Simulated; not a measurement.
HBr on a (100) slab of Ta (Fm-3m (No. 225)), 4 planes, outer planes Ta (top) and Ta (bottom), 1 a cell of 35.0 Å², relaxed and still whole (its atoms last):

```yaml
crystal:
  lattice:
    - [5.91368, 0.00000, 0.00000]
    - [0.00000, 5.91368, 0.00000]
    - [0.00000, 0.00000, 24.27241]
  atoms:
    - { symbol: Ta, position: [0.25000, 0.25000, 0.32959] }
    - { symbol: Ta, position: [0.25000, 0.75000, 0.32959] }
    - { symbol: Ta, position: [0.75000, 0.25000, 0.32959] }
    - { symbol: Ta, position: [0.75000, 0.75000, 0.32959] }
    - { symbol: Ta, position: [0.50000, 0.50000, 0.41573] }
    - { symbol: Ta, position: [0.50000, 0.00000, 0.41573] }
    - { symbol: Ta, position: [0.00000, 0.50000, 0.41573] }
    - { symbol: Ta, position: [0.00000, 0.00000, 0.41573] }
    - { symbol: Ta, position: [0.75923, 0.70577, 0.50864] }
    - { symbol: Ta, position: [0.74727, 0.20534, 0.50661] }
    - { symbol: Ta, position: [0.25207, 0.79733, 0.50604] }
    - { symbol: Ta, position: [0.25144, 0.29499, 0.50995] }
    - { symbol: Ta, position: [0.99323, 0.05419, 0.59439] }
    - { symbol: Ta, position: [0.07188, 0.57189, 0.59144] }
    - { symbol: Ta, position: [0.49767, 0.94524, 0.58980] }
    - { symbol: Ta, position: [0.57359, 0.44566, 0.59039] }
    - { symbol: Br, position: [0.08521, 0.07503, 0.70412] }
    - { symbol: H, position: [0.96496, 0.25885, 0.73505] }
```

Computed with DFT PBE+D3(BJ), scalar-relativistic, plane waves, PAW. Settings: cutoff 420 eV, Γ-centred mesh 3×3×1 on the computed 18-atom cell, Gaussian smearing of 0.10 eV; no spin polarisation. The cell repeats along c with a dipole correction in the vacuum.

It binds with 0.84 eV a molecule against the clean slab and the free molecule (no zero-point or thermal terms); its shortest contact is Br–Ta 2.72 Å. Take first-order desorption with no barrier to adsorption, no reaction on the face and an assumed prefactor of 10^13 s⁻¹.

(1) How long does a molecule stay at 473 K?

(2) Where does its peak lie in a desorption experiment heated at 1 K/s?

(3) Another start (upright) ends as Br + H with E_ads = -0.89 eV (negative is bound). What does this add?

## Answers

(1) τ = ν⁻¹·exp(E/k_BT) with k_BT = 0.0408 eV: E/k_BT = 20.6, so τ ≈ 9×10^-5 s. At about one hit a site a second (10⁻⁶ mbar) the coverage is near τ × 1 s⁻¹, so a layer needs roughly 1×10^-2 mbar.

(2) The peak obeys E/(k_B·T_p²) = (ν/β)·exp(−E/k_BT_p). Solving gives T_p ≈ 303 K (E/k_BT_p = 32.2). An error of 0.1 eV in E moves it by about 36 K, and larger molecules have larger prefactors, which lowers it.

(3) The reacted state lies 0.05 eV below the whole molecule, and a relaxation reached it with no barrier from that start. The whole molecule may then be a precursor, and τ and T_p above hold only if it doesn't react first.

The reference crystal is the fcc form of Ta, which isn't its usual structure.

Wall times, where recorded: PBE+D3(BJ) cell relaxation, 4 s; PBE+D3(BJ) single point (3 runs, 2 to 18 atoms), 1.3 to 16 s each; PBE+D3(BJ) relaxation (4 runs, 2 to 18 atoms), 13 s to 7.6 min each. They ran on 4 threads of Arm Neoverse V1 or Intel Xeon Platinum 8259CL (Skylake/Cascade Lake). Launch command of the longest: `dft run input.yaml --threads 4 --pin off --max-ram 10240MiB --backend cpu --events-out ev --progress --plain --runs-dir out`. This isn't a like-for-like benchmark. The hosts were shared, so the times are rough. The program was a development build.
